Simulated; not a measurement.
Crystal: BaZn2As2.

```
Ba As Zn
1.0
    -2.05379    2.05379    6.81097
     2.05379   -2.05379    6.81097
     2.05379    2.05379   -6.81097
Ba As Zn
1 2 2
Direct
  0.00000 0.00000 0.00000
  0.36139 0.36139 0.00000
  0.63861 0.63861 0.00000
  0.25000 0.75000 0.50000
  0.75000 0.25000 0.50000
```

The cell is a database's computed one.

Base run:

- Program: an electronic-structure code
- Functional: revPBE
- Potentials or basis: built-in PAW
- Cutoff: 420 eV (not typed: the program's choice for these potentials)
- k mesh: 9 × 9 × 9
- Occupations: fermi-dirac, width 0.05 eV
- Spin: no spin polarisation

Its results: band gap on the k mesh none (metal or under the smearing width); pressure 3.2 GPa; largest force 0.459 eV/Å.

The run is repeated on the same cell with these changes: functional from revPBE to r2SCAN; cutoff from 420 eV (not typed: the program's choice for these potentials) to 500 eV (not typed: the program's choice for these potentials). What comes out?

Band gap on the k mesh none (metal or under the smearing width); pressure 0.3 GPa; largest force 0.059 eV/Å.

Caveats: spin-orbit coupling is left out, which moves the levels of the heavy elements; the PAW data sets come from PBE, with cores solved anew for the run's functional, which leaves a small shift of forces and pressure.

Wall-clock times with 5 atoms in the input: revPBE band structure, 24 s; r2SCAN band structure, 31 s. They ran on 2 threads of Intel Xeon Platinum 8488C (Sapphire Rapids). Launch command: `dft run input.yaml --threads 2 --pin off --max-ram 5632MiB --backend cpu --events-out ev --progress --plain --runs-dir out`. Each time covers all that its run computed. The hosts were shared with other jobs. The program was a development build.
